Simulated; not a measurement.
**Hf₂S films: biaxial stress and wafer bow**

Plane-wave DFT, PBE, scalar-relativistic PAW potentials, cutoff 420 eV, no spin-orbit coupling; no spin polarisation. Hf₂S in space group P6_3/mmc, which needn't be the usual phase of this composition, strained equally along a and b of the conventional cell, with c and the atoms relaxed within the symmetry (a film with c along the normal). Stress is the in-plane mean, tension positive.

| strain (%) | stress (GPa) | E − E(0) (meV/atom) |
| --- | --- | --- |
| -4.5 | -11.52 | 58.5 |
| -3.0 | ? | 25.0 |
| -1.5 | -3.36 | 6.1 |
| +0.0 | 0.03 | 0.0 |
| +1.5 | 3.19 | 5.7 |
| +3.0 | 6.14 | 22.8 |
| +4.5 | 8.81 | 50.6 |

Task: Fit the stress, get the biaxial modulus and predict the missing row.

Result: A parabola through the given rows is σ = 0.05 + 2.249 ε -0.0696 ε² GPa (ε in %), so M = dσ/dε = 225 GPa at zero. It predicts -7.32 GPa at -3.0 %; the run gave -7.16 GPa. The miss is 0.16 GPa, so the fit holds. The negative square term means that the film is stiffer in compression than in tension. The energies check it: E/V = Mε² at small strain, and a cubic fit with V = 19.56 Å³/atom gives M = 221 GPa, in agreement.

Task: How much does a 50 nm film at -0.3 % strain bow a 300 mm Si(001) wafer 775 μm thick?

Result: The fit, without its small constant, gives σ = -0.68 GPa. Stoney's formula, κ = 6σt_f/(M_s t_s²) with M_s = 180.5 GPa for Si(001) (literature), gives |κ| = 1.88×10⁻³ m⁻¹ and a bow κr²/2 = 21.2 μm at r = 150 mm, with the film side convex (compression pushes the centre up). This assumes a single-crystal or fully textured, unrelaxed film at 0 K.

The cell has no gap in any row, so the stresses hang on mesh and smearing.

Cost: about 21 core-minutes for the runs cited, on AMD EPYC 7R43 (Zen 3) (shared hosts).